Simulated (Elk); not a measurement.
# Ta: the cost of one run

Program: Elk 11.2.3 (patched build). Level of theory: DFT PBEsol, all-electron APW+lo, scalar-relativistic unless said. These are calculated values, not measurements.

## (1) The system as given

It takes space group Im-3m (No. 229, cubic). The conventional cell has a = 3.303 Å, b = 3.303 Å, c = 3.303 Å, α = 90.00°, β = 90.00°, γ = 90.00°. Ta (site symmetry m-3m) has 8 Ta at 2.86 Å as nearest neighbours.

Coordinates:

```cif
data_structure
_symmetry_space_group_name_H-M 'P 1'
_symmetry_Int_Tables_number 1
_cell_length_a 2.8601
_cell_length_b 2.8601
_cell_length_c 2.8601
_cell_angle_alpha 109.471
_cell_angle_beta 109.471
_cell_angle_gamma 109.471
_cell_volume 18.01
loop_
_atom_site_label
_atom_site_type_symbol
_atom_site_fract_x
_atom_site_fract_y
_atom_site_fract_z
_atom_site_occupancy
Ta1 Ta 0.00000 0.00000 0.00000 1
```

Cartesian axes are those of the input's lattice vectors. The structure goes back to a database entry.

## (2) Reference run, ground state, Elk

File elk.in:

```
tasks
  0

xctype
  22

rgkmax
  7.5

gmaxvr
  14.0

lmaxapw
  9

lmaxo
  7

lmaxi
  2

nrmtscf
  1.5

lradstp
  4

nempty
  5

epspot
  1e-06

epsengy
  0.0001

maxscl
  150

swidth
  0.001

sppath
  './'

avec
  -3.12046695507 3.12046695507 3.12046695507
  3.12046695507 -3.12046695507 3.12046695507
  3.12046695507 3.12046695507 -3.12046695507

atoms
  1
  'Ta.in'
  1
  0.000000000000 0.000000000000 0.000000000000   0.000 0.000 0.000

ngridk
  12 12 12
```

The species files are Elk's own, with muffin-tin radii of Ta 2.49 bohr.

Launch:

```
$ OMP_NUM_THREADS=1 elk
```

Q: Estimate wall time and peak memory on 1 thread of Arm Neoverse V2, shared host.

About 8.3 s, with a peak of 0.05 GiB.
